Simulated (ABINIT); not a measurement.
Crystal: LuH2.

```
Lu H
1.0
     0.00000    2.51650    2.51650
     2.51650    0.00000    2.51650
     2.51650    2.51650    0.00000
Lu H
1 2
Direct
  0.00000 0.00000 0.00000
  0.75000 0.75000 0.75000
  0.25000 0.25000 0.25000
```

Base run:

- Program: ABINIT 10.8.3 (patched build)
- Functional: rPW86PBE
- Potentials or basis: JTH PAW PBE v2.0
- Cutoff: 680 eV
- k mesh: 9 × 9 × 9
- Occupations: fermi-dirac, width 0.05 eV
- Spin: no spin polarisation

Its results: band gap on the k mesh none (metal or under the smearing width); pressure 2.5 GPa.

Problem. After a change of settings the same cell gave: band gap on the k mesh none (metal or under the smearing width); pressure 1.9 GPa. Which change was it?
A. functional from rPW86PBE to PW91
B. functional from rPW86PBE to RPBE
C. functional from rPW86PBE to PBEsol; k mesh from 9 × 9 × 9 to 12 × 12 × 12
D. functional from rPW86PBE to PBEsol; potentials or basis from JTH PAW PBE v2.0 to PseudoDojo NC SR PBEsol v0.4 stringent; cutoff from 680 eV to 1361 eV

Solution. B.

Caveats: the PAW data sets were made with another functional, which shifts forces and pressure a little; spin-orbit coupling is left out, which moves the levels of the heavy elements.

Runs at the PBE level aren't shown here.

Time and hardware: 7 timed runs behind this (inputs of 3 atoms) took 2.8 to 5.1 min of wall time each (median 3.1 min), on one thread of Arm Neoverse V1. Of these: rPW86PBE band structure, 3 min; RPBE band structure, 3.1 min; PW91 band structure, 3.1 min; PBEsol single point, 3.2 min; PBEsol band structure, 5.1 min. This isn't a like-for-like benchmark. The hosts were shared with other jobs, which can slow a run.
